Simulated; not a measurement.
Debugging a calculation of Al$_{3}$Ni$_{5}$

The input below was meant for crystalline Al$_{3}$Ni$_{5}$, with PBE, plane waves and PAW.

```yaml
crystal:
  lattice:
    - [3.2778494058, -3.7004715487, 0.0]
    - [3.2778494058, 3.7004715487, 0.0]
    - [0.0, 0.0, 3.72527337]
  atoms:
    - { symbol: Al, position: [0.5, 0.5, 0.0] }
    - { symbol: Al, position: [0.77873701, 0.22126299, 0.5] }
    - { symbol: Al, position: [0.22126299, 0.77873701, 0.5] }
    - { symbol: Ni, position: [0.0, 0.0, 0.0] }
    - { symbol: Ni, position: [0.0, 0.5, 0.0] }
    - { symbol: Ni, position: [0.5, 0.0, 0.0] }
    - { symbol: Ni, position: [0.27589205, 0.27589205, 0.5] }
    - { symbol: Ni, position: [0.72410795, 0.72410795, 0.5] }
basis:
  ecutwfc: 420
kpoints:
  mp_grid: { grid: [8, 8, 10] }
hamiltonian:
  xc: pbe
scf:
  occupations: { method: gaussian, width: 0.1 }
  max_iter: 2
  convergence: { accept_max_iter: true }
  initial_density: { chi_scale: 0, normalization: atom }
output:
  forces: true
  stress: true
  eigenvalues: true
```

Command:

```bash
dft run input.yaml --threads 2 --pin off --max-ram 5120MiB --backend cpu --events-out ev --progress --plain --runs-dir out
```

From the log (HF is the Harris–Foulkes energy, dr2 the density residual in eV):

```text
Warning: output.stress: scf.convergence.accept_max_iter lets an SCF close with its threshold on dr2 unmet. What such a close leaves in the stress no threshold then bounds, and a free energy that looks settled does not show it. To mend it, remove scf.convergence.accept_max_iter
Pseudopotential: Al, paw, valence charge 3, recommended cutoff 420 eV (normal)
Pseudopotential: Ni, paw, valence charge 18, recommended cutoff 420 eV (normal)
Crystal: 8 atoms, lattice volume = 90.372 Å³
Basis set: ecut = 420 eV, 1775 PW (Γ), exchange–correlation on 72×72×50 points (8 copies of the dense FFT grid, shifted against one another)
Bands: 60, of which v1, the nominal top of the filled ones, is band 50 counted from 1 (49 counted from 0)
Symmetry: 8 space group operations
Space group: Cmmm (ITA 65), of the structure as read, at distance tolerance 4.5e-5 Å
k-points: 126 of 640
Initial density: superposition of atomic densities
SCF iter   1: HF=-30816.867476 eV  Δρ=9.41e-2  dr2=7.29e0
SCF iter   2: F=-30814.552821 eV  HF=-30816.175026 eV  Δρ=4.06e-2  dr2=2.08e0
stopped at the declared iteration budget: scf.max_iter = 2 spent with dr2 = 2.1e0 eV against the standard gate 1.0e-7 eV (scf.convergence.accept_max_iter; the run is reported unconverged — every observable carries the unconverged density's error)
SCF 1 stopped at its iteration budget after 2 iterations (unconverged): F = -30814.552821 eV  dr2 = 2.08e0
SCF stopped at the declared iteration budget after 2 iterations (unconverged)
Free energy (F): -30814.552821 eV
E sigma→0 (E₀):  -30814.541962 eV
Entropy (-TS):   -0.021717 eV (-2.715 meV/atom)
Fermi energy:    15.232767 eV
--- Forces (eV/Å), atoms counted from 1 ---
  atom   1  Al    -0.00000000    -0.00000000     0.00000000
  atom   2  Al    -0.00000000    -0.21951260    -0.00000000
  atom   3  Al     0.00000000     0.21951260     0.00000000
  atom   4  Ni     0.00000000     0.00000000     0.00000000
  atom   5  Ni    -0.00000000    -0.00000000     0.00000000
  atom   6  Ni    -0.00000000    -0.00000000     0.00000000
  atom   7  Ni    -0.21746006    -0.00000000     0.00000000
  atom   8  Ni     0.21746006     0.00000000    -0.00000000
--- Stress (GPa, compression-positive) ---
       10.820325       0.000000      -0.000000
        0.000000      11.357894      -0.000000
       -0.000000      -0.000000      11.655932
  P = ⅓ Tr σ = 11.2781 GPa (112.781 kbar)
```

Problem. Name the fault and the cure.

Solution. The fault is an unconverged density accepted at the iteration limit. The numbers come from a density that isn't self-consistent. The cure is a higher limit and no acceptance.

Fix (which also takes the starting density of the reference run):

```diff
 scf:
-  max_iter: 2
-  convergence: { accept_max_iter: true }
-  initial_density: { chi_scale: 0, normalization: atom }
```

The mended run converges, with a pressure of 6.87 GPa, a largest force of 0.042 eV/Å, no gap.

The mended run took 59 s on 2 threads of Intel(R) Xeon(R) Processor @ 2.50GHz (Skylake/Cascade Lake), on a shared host, peak memory 0.73 GiB.